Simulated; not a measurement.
**Where the states of NbPd₃ lie**

```yaml
crystal:
  lattice:
    - [-1.93500, 1.93500, 3.98000]
    - [1.93500, -1.93500, 3.98000]
    - [1.93500, 1.93500, -3.98000]
  atoms:
    - { symbol: Nb, position: [0.00000, 0.00000, 0.00000] }
    - { symbol: Pd, position: [0.75000, 0.25000, 0.50000] }
    - { symbol: Pd, position: [0.25000, 0.75000, 0.50000] }
    - { symbol: Pd, position: [0.50000, 0.50000, 0.00000] }
```

The geometry is COD entry 1522416, unchecked; take it as a test cell.

Spin polarisation is left out, and whether a magnetic state lies lower isn't shown here.

These are results of an electronic-structure code, DFT, LDA, all-electron LAPW, scalar-relativistic, not measurements.

The runs use a Γ-centred 15×15×15 k mesh, Fermi–Dirac smearing of 0.03 eV, basis error target 0.5 meV/atom, no spin polarisation.

States per eV and cell, averaged over 0.6 eV, from -8.2 to 6.0 eV, with energies (bin centres) from the Fermi level; empty bins are left out. The partial columns, the largest 4 alone, are projections on Löwdin-orthogonalised atomic shells (those that the program's projection atoms carry: the occupied ones and, for some elements, an empty d or f shell; other empty shells have no column), summed over atoms of an element. Weights on diffuse s and p shells depend on that basis and aren't pure angular character.

| E (eV) | total | Pd 4d | Nb 4d | Nb 5s | Pd 4s |
| --- | --- | --- | --- | --- | --- |
| -8.0 | 0.01 | 0.00 | 0.00 | 0.01 | 0.00 |
| -7.4 | 0.19 | 0.00 | 0.00 | 0.17 | 0.01 |
| -6.8 | 0.36 | 0.02 | 0.01 | 0.30 | 0.01 |
| -6.2 | 1.06 | 0.42 | 0.14 | 0.42 | 0.02 |
| -5.6 | 6.21 | 4.44 | 1.00 | 0.47 | 0.04 |
| -5.0 | 7.72 | 6.37 | 0.97 | 0.19 | 0.02 |
| -4.4 | 5.82 | 5.09 | 0.56 | 0.06 | 0.00 |
| -3.8 | 6.38 | 5.60 | 0.51 | 0.13 | 0.00 |
| -3.2 | 8.34 | 7.34 | 0.61 | 0.13 | 0.00 |
| -2.6 | 6.80 | 5.77 | 0.68 | 0.11 | 0.00 |
| -2.0 | 5.57 | 4.70 | 0.51 | 0.17 | 0.00 |
| -1.4 | 4.95 | 3.61 | 1.00 | 0.11 | 0.00 |
| -0.8 | 3.44 | 2.22 | 0.68 | 0.09 | 0.00 |
| -0.2 | 1.81 | 0.61 | 0.84 | 0.04 | 0.00 |
| 0.4 | 2.56 | 0.62 | 1.59 | 0.07 | 0.00 |
| 1.0 | 3.75 | 1.00 | 2.40 | 0.06 | 0.00 |
| 1.6 | 4.57 | 1.19 | 2.96 | 0.09 | 0.00 |
| 2.2 | 2.14 | 0.35 | 1.03 | 0.21 | 0.00 |
| 2.8 | 1.42 | 0.16 | 0.40 | 0.08 | 0.00 |
| 3.4 | 1.07 | 0.07 | 0.16 | 0.03 | 0.00 |
| 4.0 | 1.04 | 0.05 | 0.10 | 0.02 | 0.00 |
| 4.6 | 1.32 | 0.06 | 0.10 | 0.06 | 0.00 |
| 5.2 | 0.81 | 0.03 | 0.06 | 0.02 | 0.00 |
| 5.8 | 0.61 | 0.01 | 0.04 | 0.01 | 0.00 |

(1) Which of the resolved shells contributes most within 0.3 eV of the Fermi level?

(2) Where is the centre of the filled Pd 4d states between -14 eV and the top of the filled states?

Results:

(1) Nb 4d, with 56 % of all states there; Pd 4d follows with 27 %.

(2) -3.42 eV from the Fermi level.

Run time: the run behind this (4 atoms in its input) took 11 min (wall time) on one thread of Arm Neoverse V1, with a peak memory of 2.9 GiB. Launch command: `dft run input.yaml --threads 1 --pin off --max-ram 4096MiB --backend cpu --events-out ev --progress --plain --runs-dir out`. The host was shared with other jobs. The program was a development build.
